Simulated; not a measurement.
# MgV2O6 (database structure): how the settings move a single-point run

Aim: see which settings change the result for MgV2O6 (database structure), by how much, and at what cost.

Computed with an electronic-structure code (reference: DFT PBE, plane waves, PAW, scalar-relativistic, no spin polarisation, unless a step's input says otherwise).

## Step 1: The system as given

Symmetry: C2/m, No. 12, monoclinic system. Conventional cell: a = 9.418 Å, b = 3.554 Å, c = 6.832 Å, α = 90.00°, β = 111.77°, γ = 90.00°. Around V (site symmetry m) lie 5 O at 1.69 to 2.14 Å. O (site symmetry m) is surrounded by 1 V at 1.69 Å and 1 Mg at 2.05 Å. Mg (site symmetry 2/m) has 6 O at 2.05 to 2.23 Å as nearest neighbours. O (site symmetry m) has 3 V at 1.88 to 2.14 Å as nearest neighbours. O (site symmetry m) is surrounded by 1 V at 1.70 Å and 2 Mg at 2.23 Å.

Coordinates:

```xyz
9
Lattice="0.0000 3.5543 0.0000 4.7088 -1.7772 0.0000 2.5337 0.0000 -6.3443" Properties=species:S:1:pos:R:3 pbc="T T T"
V     4.5368    1.7772   -4.1644
V     2.7057    0.0000   -2.1799
O     6.1721    1.7772   -4.5908
O     1.0704    0.0000   -1.7536
Mg    0.0000    0.0000    0.0000
O     2.9192    1.7772   -2.7585
O     4.3233    0.0000   -3.5858
O     3.6753    1.7772   -5.6255
O     3.5672    0.0000   -0.7188
```

## Step 2: The reference run

input.yaml reads:

```yaml
crystal:
  lattice:
    - [0.0, 3.554314, 0.0]
    - [4.708807, -1.777157, 0.0]
    - [2.533692, 0.0, -6.34433]
  atoms:
    - { symbol: V, position: [0.80514, 0.61028, 0.6564] }
    - { symbol: V, position: [0.19486, 0.38972, 0.3436] }
    - { symbol: O, position: [0.9607, 0.9214, 0.7236] }
    - { symbol: O, position: [0.0393, 0.0786, 0.2764] }
    - { symbol: Mg, position: [0.0, 0.0, 0.0] }
    - { symbol: O, position: [0.693, 0.386, 0.4348] }
    - { symbol: O, position: [0.307, 0.614, 0.5652] }
    - { symbol: O, position: [0.6517, 0.3034, 0.8867] }
    - { symbol: O, position: [0.3483, 0.6966, 0.1133] }
  symmetry: { tolerance: 0.0003 }
kpoints:
  mp_grid: { grid: [6, 6, 3], shift: [0, 0, 0] }
magnetization:
  spin_polarized: false
scf:
  occupations: { method: fermi_dirac }
hamiltonian:
  pseudopotentials: { kind: paw }
  xc: pbe
basis:
  ecutwfc: 420
output:
  forces: true
  stress: true
  eigenvalues: true
  write_density: true
  write_potential: true
  elf: true
  volumetric_format: npy
```

Launch:

```sh
$ dft run input.yaml --threads 1 --pin off --max-ram 2560MiB --backend cpu --events-out ev --progress --plain --runs-dir out
```

## Step 3: Changing settings: spin_polarized true, occupations.width 0.001

Edit input.yaml of step 2 so:

```diff
@@ -19,5 +19,5 @@
 magnetization:
-  spin_polarized: false
+  spin_polarized: true
 scf:
-  occupations: { method: fermi_dirac }
+  occupations: { method: fermi_dirac, width: 0.001 }
 hamiltonian:
@@ -31,5 +31 @@
   eigenvalues: true
-  write_density: true
-  write_potential: true
-  elf: true
-  volumetric_format: npy
```

## Step 4: Changed: symmetry.detect false, tolerance left out

Edit input.yaml of step 2 so:

```diff
@@ -15,3 +15,3 @@
     - { symbol: O, position: [0.3483, 0.6966, 0.1133] }
-  symmetry: { tolerance: 0.0003 }
+  symmetry: { detect: false }
 kpoints:
@@ -31,5 +31 @@
   eigenvalues: true
-  write_density: true
-  write_potential: true
-  elf: true
-  volumetric_format: npy
```

## Step 5: Changed: occupations.method gaussian, occupations.width 0.3, chi_scale 0.1, xc rpbe

Edit input.yaml of step 2 so:

```diff
@@ -21,6 +21,7 @@
 scf:
-  occupations: { method: fermi_dirac }
+  occupations: { method: gaussian, width: 0.3 }
+  initial_density: { chi_scale: 0.1 }
 hamiltonian:
   pseudopotentials: { kind: paw }
-  xc: pbe
+  xc: rpbe
 basis:
@@ -31,5 +32 @@
   eigenvalues: true
-  write_density: true
-  write_potential: true
-  elf: true
-  volumetric_format: npy
```

## Step 6: A further run, with the input changed

Edit input.yaml of step 2 so:

```diff
@@ -22,2 +22,4 @@
   occupations: { method: fermi_dirac }
+  convergence: { dr2_threshold: 1.0e-20 }
+  max_iter: 80
 hamiltonian:
@@ -31,5 +33 @@
   eigenvalues: true
-  write_density: true
-  write_potential: true
-  elf: true
-  volumetric_format: npy
```

(Steps that only read results are left out.)

**Question.** What will these runs give? Wanted: for each run, ending; energy change; pressure; gap; force.

The runs gave:

| run | ending | energy change | pressure (GPa) | gap (eV) | force (eV/Å) | cycles | time |
| --- | --- | --- | --- | --- | --- | --- | --- |
| reference | converged | 0 | -4.8 | 2.51 | 0.68 | 8 | 19 s |
| 1: spin_polarized true, occupations.width 0.001 | converged | 0.0 meV/atom (σ→0) | -4.8 | 2.51 | 0.68 | 15 | 31 s |
| 2: symmetry.detect false, tolerance left out | converged | 0.0 meV/atom | -4.8 | 2.51 | 0.68 | 8 | 40 s |
| 3: occupations.method gaussian, occupations.width 0.3, chi_scale 0.1, xc rpbe | converged | not comparable | -0.7 | 2.53 | 0.60 | 10 | 19 s |
| 4: dr2_threshold 1.0e-20 | converged | 0.0 meV/atom | -4.8 | 2.51 | 0.68 | 24 | 36 s |

Times don't compare one to one where runs were asked for different outputs or read a saved state (see the inputs); cycles may leave out searches for a lower state.

Residual by cycle in the longest SCF loop of each run; runs are numbered as in the table. The quantity is the density residual dr2, in eV.

| cycle | reference | run 1 | run 2 | run 3 | run 4 |
| --- | --- | --- | --- | --- | --- |
| 1 | 0.00321 | 6.52 | 0.00321 | 6.59 | 0.00321 |
| 3 | 0.0032 | 1.26 | 0.00322 | 0.0946 | 0.0032 |
| 5 | 1.3e-5 | 0.121 | 1.3e-5 | 0.00118 | 1.3e-5 |
| 7 | 1.1e-7 | 0.522 | 1.2e-7 | 1.1e-5 | 1.1e-7 |
| 9 | - | 0.0189 | - | 1.1e-7 | 2.7e-8 |
| 11 | - | 9.6e-4 | - | - | 9.2e-11 |
| 14 | - | 1.3e-6 | - | - | 2.6e-12 |
| 16 | - | - | - | - | 7.8e-14 |
| 18 | - | - | - | - | 1.0e-15 |
| 20 | - | - | - | - | 3.6e-17 |
| 22 | - | - | - | - | 3.0e-19 |
| 24 | - | - | - | - | 6.5e-21 |

**Reading.** Of the converged runs whose energies compare with the reference's, none moves it noticeably. Of the variants the dearest is «symmetry.detect false, tolerance left out» (40 s), the cheapest «occupations.method gaussian, occupations.width 0.3, chi_scale 0.1, xc rpbe» (19 s), on a shared host.

These are semilocal Kohn-Sham gaps, which aren't the measured quantity. Such gaps usually fall short of the measured ones.

Timing: 5 timed runs behind this (inputs of 9 atoms) took 19 to 40 s of wall time each (median 31 s), on one thread of Arm Neoverse N1. The machines were shared, so the times are rough. The program was a development build.
